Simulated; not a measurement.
# GdTaO4 (P2/c): which electronic and magnetic state is lowest

An exercise on one series of results from a longer session: the logs are not shown, and one member is left open.

Program: an electronic-structure code. Level of theory: DFT r²SCAN, scalar-relativistic, plane waves, PAW. These are calculated values, not measurements.

2 further runs of the same task are left out: 2 that didn't finish.

## The starting structure

It takes space group P2/c (No. 13, monoclinic). Conventional cell: a = 5.168 Å, b = 5.516 Å, c = 5.356 Å, α = 90.00°, β = 96.68°, γ = 90.00°. Gd (site symmetry 2) is surrounded by 8 O at 2.32 to 2.55 Å. Ta (site symmetry 2) has 6 O at 1.87 to 2.21 Å as nearest neighbours. O (site symmetry 1) has 2 Ta at 1.98 to 2.21 Å and 2 Gd at 2.36 to 2.55 Å as nearest neighbours. O (site symmetry 1) has 1 Ta at 1.87 Å and 2 Gd at 2.32 to 2.39 Å as nearest neighbours.

Structure file:

```
Gd Ta O
1.0
     5.13241    0.00000    0.60167
     0.00000    5.51618    0.00000
    -0.00040    0.00000    5.35619
Gd Ta O
2 2 8
Direct
  0.50000 0.23416 0.25000
  0.50000 0.76584 0.75000
  0.00000 0.69123 0.25000
  0.00000 0.30877 0.75000
  0.22867 0.56302 0.49217
  0.77133 0.56302 0.00783
  0.77133 0.43698 0.50783
  0.22867 0.43698 0.99217
  0.24659 0.91220 0.10407
  0.75341 0.91220 0.39593
  0.75341 0.08780 0.89593
  0.24659 0.08780 0.60407
```

An earlier run at r²SCAN left this cell at 12.637 Å³/atom and -0.09 GPa (4×4×4 mesh), gap on the mesh 4.55 eV, moments in the atoms' spheres Gd 6.87 μB.

Set-up of the first run:

The input, input.yaml:

```yaml
crystal:
  lattice:
    - [5.1324098497, 0.0, 0.6016688568]
    - [0.0, 5.5161769586, 0.0]
    - [-0.0003958125, 0.0, 5.3561904849]
  atoms:
    - { symbol: Gd, position: [0.5, 0.234164299, 0.25] }
    - { symbol: Gd, position: [0.5, 0.765835701, 0.75] }
    - { symbol: Ta, position: [0.0, 0.6912257193, 0.25] }
    - { symbol: Ta, position: [0.0, 0.3087742807, 0.75] }
    - { symbol: O, position: [0.2286728056, 0.5630168415, 0.4921697404] }
    - { symbol: O, position: [0.7713271944, 0.5630168415, 0.0078302596] }
    - { symbol: O, position: [0.7713271944, 0.4369831585, 0.5078302596] }
    - { symbol: O, position: [0.2286728056, 0.4369831585, 0.9921697404] }
    - { symbol: O, position: [0.2465903409, 0.9121974269, 0.1040674254] }
    - { symbol: O, position: [0.7534096591, 0.9121974269, 0.3959325746] }
    - { symbol: O, position: [0.7534096591, 0.0878025731, 0.8959325746] }
    - { symbol: O, position: [0.2465903409, 0.0878025731, 0.6040674254] }
basis:
  ecutwfc: 500
  ecutrho_ratio: 4
kpoints:
  mp_grid: { grid: [4, 4, 4] }
hamiltonian:
  xc: r2scan
scf:
  occupations: { method: gaussian, width: 0.05 }
output:
  forces: true
  stress: true
  eigenvalues: true
```

The run is started by

```sh
> dft run input.yaml --threads 4 --pin off --max-ram 8192MiB --backend cpu --events-out ev --progress --plain --runs-dir out
```

Steps of the session up to this table: No spin polarisation; Antiferromagnetic in the cell, signs +-; Small parallel starting moments.

One table of the session follows, with a row left open; its other results are not shown here.

It belongs to the step «The magnetic starts side by side». 

| start | from the base state (meV/atom) | pressure (GPa) |
| --- | --- | --- |
| ferromagnetic | 0.0 | -0.09 |
| no spin polarisation | 1488.0 | -1.26 |
| antiferromagnetic in the cell, signs +- | ? | ? |
| small parallel starting moments | 0.0 | -0.09 |

Q: Estimate the row for antiferromagnetic in the cell, signs +- from the others.

The run gave: from the base state (meV/atom): -0.2; pressure (GPa): -0.10. In the column «from the base state (meV/atom)» it is the lowest.

Limits of these values: Only a few orders and starts were tried, so a lower state isn't excluded. Warnings in the runs' records: look outside group, stability check not made, given moment on shells.

Wall time of the runs with 12 atoms in the input, where recorded: r2SCAN single point (3 runs), 37 to 88 s each; r2SCAN fixed-volume relaxation, 3.1 min. They ran on 4 threads of Intel Xeon Platinum 8259CL (Skylake/Cascade Lake). The times give a sense of scale, and aren't a controlled comparison. The hosts were shared with other jobs. The program was a development build.
